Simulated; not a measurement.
This input for GeSe2 was spoiled on purpose:

```yaml
crystal:
  lattice:
    - [-3.0349760914, 3.0349760914, 4.8247191893]
    - [3.0349760914, -3.0349760914, 4.8247191893]
    - [3.0349760914, 3.0349760914, -4.8247191893]
  atoms:
    - { symbol: Ge, position: [0.5, 0.5, 0.0] }
    - { symbol: Ge, position: [0.25, 0.75, 0.5] }
    - { symbol: Se, position: [0.3750525613, 0.858577994, -0.0164116695] }
    - { symbol: Se, position: [0.141422006, 0.1250103365, 0.5164745673] }
    - { symbol: Se, position: [0.8749896635, 0.3914642308, 1.0164116695] }
    - { symbol: Se, position: [0.6085357692, 0.6249474387, 0.4835254327] }
basis:
  ecutwfc: 420
  ecutrho_ratio: 4
kpoints:
  mp_grid: { grid: [8, 8, 8] }
hamiltonian:
  xc: pbe
scf:
  occupations: { method: gaussian, width: 0.05 }
  max_iter: 100
output:
  forcess: true
  stress: true
```

Launched as:
```sh
dft run input.yaml --threads 4 --pin off --max-ram 7168MiB --backend cpu --events-out ev --progress --plain --runs-dir out
```

Question: What is wrong with it?

Answer: A misspelt key. Against the sound input: output.forces: "forces" → "forcess" (the cap on iterations is only a precaution).

What the program printed:

```
Error: YAML parse error: error: line 24 column 3: unknown field `forcess`, expected one of write_density, write_potential, write_potential_components, volumetric_format, write_bands, fatbands, populations, hubbard, elf, band_densities, bader, dos, optics, efg, charged_corrections, wannier, polarization, topological_invariants, transmission, current_voltage, crpa, pair_interaction, rpa_energy, embedding, core_levels, xc_energy_on_converged_density, boltztrap, local_orbitals, orbitals, eigenstates, states_by_energy, atomic_orbital_hamiltonian, active_space, given_orbital_levels, support_matrices, forces, stress, cutoff_correction, eigenvalues, band_residual_tolerance, publish_guard_bands
  --> <input>:24:3
   |
```

The input was refused before any iteration. It ran for 0.02 s on 4 threads of Arm Neoverse V2 (shared host), peak memory 0.022 GiB. The run before the change (PBE, 420 eV, 8×8×8 mesh) gave:

| run | P (GPa) | gap on the mesh (eV) | cell moment (μB) | largest force component (eV/Å) |
| --- | --- | --- | --- | --- |
| sound | 0.0 | 1.64 | – | 0.001 |

The chain of runs began from a cell as deposited in COD, expanded in volume.

Of that run: Kohn–Sham gaps of semilocal functionals lie under measured ones, often by a third or more.
